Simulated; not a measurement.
# Zr₈HS₂₄: course of a relaxation

Method: DFT PBE+D3(BJ), scalar-relativistic, plane waves, PAW. Run with 420 eV cutoff, 2×2×2 k-mesh, shifted by half a step, Gaussian smearing of 0.01 eV, collinear spin.

What was changed: H interstitial, charge +0, atoms relaxed at the host's cell.

The starting moments were lost, and the run ended without a moment.

In a supercell of 33 atoms the defect feels its periodic images.

Command:

```bash
dft run input.yaml --threads 4 --pin off --max-ram 10240MiB --backend cpu --events-out ev --progress --plain --runs-dir out
```

Input:

```yaml
crystal:
  lattice:
    - [5.0855086242, -7.2189369349, 0.0218585894]
    - [5.0855086242, 7.2189369349, 0.0218585894]
    - [-1.1283848065, 0.0, 8.8280334739]
  atoms:
    - { symbol: Zr, position: [0.9542021547, 0.3292021547, 0.6563621523] }
    - { symbol: Zr, position: [0.7042021547, 0.5792021547, 0.6563621523] }
    - { symbol: Zr, position: [0.4542021547, 0.8292021547, 0.6563621523] }
    - { symbol: Zr, position: [0.2042021547, 0.0792021547, 0.6563621523] }
    - { symbol: Zr, position: [0.2957978453, 0.4207978453, 0.3436378477] }
    - { symbol: Zr, position: [0.0457978453, 0.6707978453, 0.3436378477] }
    - { symbol: Zr, position: [0.7957978453, 0.9207978453, 0.3436378477] }
    - { symbol: Zr, position: [0.5457978453, 0.1707978453, 0.3436378477] }
    - { symbol: S, position: [0.2519894355, 0.6269894355, 0.1642378015] }
    - { symbol: S, position: [0.0024386784, 0.8850790858, 0.164771739], spin: 0.167 }
    - { symbol: S, position: [0.7632525963, 0.1324312769, 0.1777720174], spin: 0.167 }
    - { symbol: S, position: [0.5019894355, 0.3769894355, 0.1642378015] }
    - { symbol: S, position: [1.01181122, 0.1329473307, 0.8305747968], spin: 0.167 }
    - { symbol: S, position: [0.7480105645, 0.3730105645, 0.8357621985] }
    - { symbol: S, position: [0.4980105645, 0.6230105645, 0.8357621985] }
    - { symbol: S, position: [0.2480105645, 0.8730105645, 0.8357621985] }
    - { symbol: S, position: [0.0563545788, 0.1813545788, 0.4441787287] }
    - { symbol: S, position: [0.8063545788, 0.4313545788, 0.4441787287] }
    - { symbol: S, position: [0.5563545788, 0.6813545788, 0.4441787287] }
    - { symbol: S, position: [0.3063545788, 0.9313545788, 0.4441787287] }
    - { symbol: S, position: [0.1936454212, 0.5686454212, 0.5558212713] }
    - { symbol: S, position: [0.9436454212, 0.8186454212, 0.5558212713] }
    - { symbol: S, position: [0.6936454212, 0.0686454212, 0.5558212713] }
    - { symbol: S, position: [0.4436454212, 0.3186454212, 0.5558212713] }
    - { symbol: S, position: [0.2023333419, 0.3273333419, 0.8306170221] }
    - { symbol: S, position: [0.9523333419, 0.5773333419, 0.8306170221] }
    - { symbol: S, position: [0.7023333419, 0.8273333419, 0.8306170221] }
    - { symbol: S, position: [0.4523333419, 0.0773333419, 0.8306170221] }
    - { symbol: S, position: [0.0491732388, 0.425179891, 0.1629986858], spin: 0.167 }
    - { symbol: S, position: [0.7976666581, 0.6726666581, 0.1693829779] }
    - { symbol: S, position: [0.5476666581, 0.9226666581, 0.1693829779] }
    - { symbol: S, position: [0.3013821605, 0.1771339072, 0.1672066282], spin: 0.167 }
    - { symbol: H, position: [0.0117480355, 0.1382778824, 0.1109527676], spin: 0.167 }
  host:
    lattice:
      - [5.0855086242, 0.0, 0.0218585894]
      - [0.0, 3.6094684674, 0.0]
      - [-1.1283848065, 0.0, 8.8280334739]
    atoms:
      - { symbol: Zr, position: [0.2834043095, 0.75, 0.6563621523] }
      - { symbol: Zr, position: [0.7165956905, 0.25, 0.3436378477] }
      - { symbol: S, position: [0.8789788711, 0.75, 0.1642378015] }
      - { symbol: S, position: [0.1210211289, 0.25, 0.8357621985] }
      - { symbol: S, position: [0.2377091577, 0.25, 0.4441787287] }
      - { symbol: S, position: [0.7622908423, 0.75, 0.5558212713] }
      - { symbol: S, position: [0.5296666838, 0.25, 0.8306170221] }
      - { symbol: S, position: [0.4703333162, 0.75, 0.1693829779] }
basis:
  ecutwfc: 420
  xc_grid: 2
kpoints:
  mp_grid: { grid: [2, 2, 2], shift: [0.5, 0.5, 0.5] }
hamiltonian:
  xc: pbe
  dispersion: d3bj
scf:
  occupations: { method: gaussian, width: 0.01 }
output:
  forces: true
  stress: false
  eigenvalues: true
  populations: true
  charged_corrections:
    defect_position: [0.02083333, 0.14583333, 0.11111111]
    epsilon: [[10.1837, 0.0, 0.0401], [0.0, 16.9081, 0.0], [0.0401, 0.0, 6.6528]]
magnetization:
  spin_polarized: true
relax:
  adjacent_minimum: "off"
  f_tol: 0.025
  max_steps: 45
```

F is the free energy.

Steps:

| step | F − F(1) (eV) | largest force component (eV/Å) |
| --- | --- | --- |
| 1 | 0.0000 | 2.951 |
| 2 | -0.2373 | 0.612 |
| 3 | -0.4166 | 0.650 |
| 4 | -0.6341 | 1.258 |
| 5 | -1.1224 | 1.907 |
| 6 | -1.3510 | 2.740 |
| 7 | -1.7359 | 1.389 |
| 8 | -2.0628 | 0.560 |
| 9 | -2.1255 | 0.390 |
| 10 | -2.1370 | 0.080 |
| 11 | -2.1394 | 0.078 |
| 12 | -2.1403 | 0.024 |

Relaxed structure:

```
CELL_PARAMETERS angstrom
5.08551 -7.21894 0.02186
5.08551 7.21894 0.02186
-1.12838 0.00000 8.82803
ATOMIC_POSITIONS crystal
Zr 0.95888 0.33573 0.66330
Zr 0.70322 0.58213 0.66599
Zr 0.45707 0.82823 0.66598
Zr 0.21071 0.08395 0.66330
Zr 0.29790 0.42295 0.34965
Zr 0.04765 0.67296 0.34702
Zr 0.79732 0.92233 0.34988
Zr 0.54790 0.17269 0.34702
S 0.25438 0.62795 0.16856
S 0.00330 0.87965 0.16933
S 0.75491 0.12859 0.16957
S 0.50265 0.37912 0.16829
S 0.96106 0.08611 0.82074
S 0.75503 0.37665 0.84482
S 0.47655 0.60157 0.83180
S 0.25160 0.88006 0.84479
S 0.05749 0.18253 0.45160
S 0.80863 0.43483 0.45088
S 0.55830 0.68332 0.45024
S 0.30981 0.93367 0.45089
S 0.19432 0.57267 0.55860
S 0.94697 0.81953 0.55992
S 0.69448 0.07197 0.55989
S 0.44764 0.31939 0.55860
S 0.22017 0.34522 0.82409
S 0.95513 0.58324 0.83563
S 0.70852 0.83356 0.83889
S 0.45820 0.08015 0.83560
S 0.05005 0.42375 0.17362
S 0.79888 0.67544 0.17404
S 0.55061 0.92414 0.17379
S 0.29847 0.17486 0.17386
H 0.00470 0.12983 0.97108
```

The run converged. It took 5.9 min on 4 threads of Intel(R) Xeon(R) Platinum 8375C CPU @ 2.90GHz (Ice Lake), on a shared host, peak memory 2.3 GiB.